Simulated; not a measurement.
The system is MnIr.

```xyz
2
Lattice="2.7259 0.0000 0.0000 0.0000 2.7259 0.0000 0.0000 0.0000 3.6430" Properties=species:S:1:pos:R:3 pbc="T T T"
Ir    0.0000    0.0000    0.0000
Mn    1.3629    1.3629    1.8215
```

```yaml
Program: an electronic-structure code
Task: single point
Functional: PBEsol
Potentials_or_basis: all-electron LAPW, scalar-relativistic
Cutoff: 280 eV (chosen from the basis error)
Basis_error_allowed: 0.001 eV/atom
k_mesh: 10 × 10 × 7
Occupations: fermi-dirac, width 0.05 eV
Spin: collinear spin, ferromagnetic start
Starting_moments: "[0.6, 4.0] μB"
```

On this cell: pressure -20.2 GPa; largest force under 0.003 eV/Å; net moment 1.56 μB per cell; site moments Ir -0.15; Mn +1.71 μB; band gap on the k mesh none (metal or under the smearing width).

The same run follows on a disturbed copy (atoms moved at random, drawn with an rms of 0.05 Å):

```
Ir Mn
1.0
     2.72590    0.00000    0.00000
     0.00000    2.72590    0.00000
     0.00000    0.00000    3.64300
Ir Mn
1 1
Direct
  0.98584 0.01354 0.99862
  0.50035 0.51040 0.50239
```

Question: What does the disturbed cell give?

Answer: The energy (extrapolated to zero smearing) moves by +2.0 meV/atom; pressure -20.2 GPa; largest force 0.179 eV/Å; net moment 1.55 μB per cell; site moments Ir -0.15; Mn +1.70 μB; band gap on the k mesh none (metal or under the smearing width).

Forces in eV/Å, atoms in the order of the input:
```
Ir   0.155 -0.034  0.084
Mn  -0.155  0.034 -0.084
```

Stress tensor (GPa, compression positive):
```
-22.82  -0.03   0.12
 -0.03 -22.88  -0.03
  0.12  -0.03 -14.87
```

Caveats: the starting moments weren't kept; so large a pressure means that the cell lies far from this level's equilibrium, or that cutoff or potentials fall short (some runs).

Of two timed runs behind this (PBEsol single point; inputs of 2 atoms), the shorter took 1.9 min of wall time and the longer 15 min, on 2 threads of AMD EPYC (Zen 3). Launch command: `dft run input.yaml --threads 2 --pin off --max-ram 6144MiB --backend cpu --events-out ev --progress --plain --runs-dir out`. The hosts were shared with other jobs. The program was a development build.
